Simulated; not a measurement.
The system is TiSi.

```
CELL_PARAMETERS angstrom
3.79895 0.00000 0.00000
0.00000 1.80670 2.13948
0.00000 -1.80670 2.13948
ATOMIC_POSITIONS crystal
Ti 0.00000 0.04484 0.04484
Si 0.50000 0.55666 0.55666
```

The cell comes from a database or a generator and needn't be the stable form of this composition.

Program: an electronic-structure code. Alike in all runs: task single point; potentials or basis built-in PAW; no spin polarisation; cell as given; k mesh 4 × 6 × 6; cutoff (eV) 500; smearing fermi-dirac 0.05 eV; the mesh is coarse, so values aren't converged.

Q: Order these runs on this cell by their pressure, lowest first.
A. level r2SCAN0 form with a typed share of exact exchange; share of exact exchange 0
B. level r2SCAN0 form with a typed share of exact exchange; share of exact exchange 0.5
C. level r2SCAN0; share of exact exchange 0.25

A: B (-5.3 GPa), C (-3.7 GPa), A (-1.9 GPa).

Caveats: all runs use coarse meshes; the PAW data sets come from PBE, with cores solved anew for the run's functional, which leaves a small shift of forces and pressure; the thresholds are loose for stress (some runs).

Timing: 3 timed runs behind this (inputs of 2 atoms) took 0.91 to 19 s of wall time each, on 2 threads of AMD EPYC 9R45 (Zen 5). For example: r2SCAN0 single point, 17 s. The hosts were shared, and the program was a development build.
